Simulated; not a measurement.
Runs of the program on InPd. Symmetry: Pm-3m, No. 221, cubic system. Conventional cell: a = 3.272 Å, b = 3.272 Å, c = 3.272 Å, α = 90.00°, β = 90.00°, γ = 90.00°. In (site symmetry m-3m) is surrounded by 8 Pd at 2.83 Å. Around Pd (site symmetry m-3m) lie 8 In at 2.83 Å. The cell comes from a database or a generator and needn't be the stable form of this composition.

```tsv
level	pressure (GPa)
PBE	3.6
LDA	-7.0
r2SCAN	(a)
PBEsol	-3.0
```

Alike in all rows: task band structure; potentials or basis all-electron LAPW, scalar-relativistic; no spin polarisation; cell as given; k mesh 8 × 8 × 8; cutoff (eV) 250; smearing fermi-dirac 0.05 eV; basis error allowed 0.001 eV/atom.

Fill in the values left out.

(a) -0.5.

Run times: 4 timed runs behind this (inputs of 2 atoms) needed 18 to 23 s of wall time each, on one thread of Arm Neoverse V1. The hosts were shared, and the program was a development build.
